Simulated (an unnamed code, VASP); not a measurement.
**One calculation of MgTe, two programs**

```
Mg Te
1.0
     0.00000    2.95293    2.95293
     2.95293    0.00000    2.95293
     2.95293    2.95293    0.00000
Mg Te
1 1
Direct
  0.00000 0.00000 0.00000
  0.50000 0.50000 0.50000
```

The cell comes from a database or a generator and needn't be the stable form of this composition.

Alike in both runs: functional PBEsol; k mesh 10 × 10 × 10; occupations gaussian, width 0.02 eV; no spin polarisation.

The unnamed code relaxed the structure, and its values are those at the end. VASP's run is a single point on that final structure, the one shown.

|  | VASP | unnamed code |
| --- | --- | --- |
| version | VASP 6.6.1 | unnamed code |
| potentials or method | VASP PAW PBE potentials, release 64 (Mg, Te) | scalar-relativistic, plane waves, PAW |
| plane-wave cutoff (eV) | 520 | 420 |
| valence electrons in the cell | 8 | 26 |

```tsv
	VASP	unnamed code	unnamed code less VASP
gap on the k mesh at the Fermi level (eV)	0.44	0.45	+0.016
least direct gap on the mesh (eV)	2.25	2.25	-0.002
pressure (GPa)	0.0	0.0	-0.02
```

The two sets of potentials don't hold the same shells in valence.

Caveats: the PAW data sets were made with another functional, which shifts forces and pressure a little (VASP); spin-orbit coupling is left out, which moves the levels of the heavy elements. A k mesh can miss the band edges.

Cost of the runs:

|  | unnamed code | VASP |
| --- | --- | --- |
| wall time | 2.6 s | not given |
| run on | 4 threads | 1 core |
| processor | Arm Neoverse V2 | AMD EPYC 9R14 (Zen 4) |
| launch command | `dft run input.yaml --threads 4 --pin off --max-ram 9216MiB --backend cpu --events-out ev --progress --plain --runs-dir out` | `mpirun -np 1 vasp_std > vasp.out` |

Each run was timed once on a shared host, so it is rough. The unnamed code's time covers its whole relaxation, of 4 steps. The unnamed code was a development build. These times show the scale of the cost.
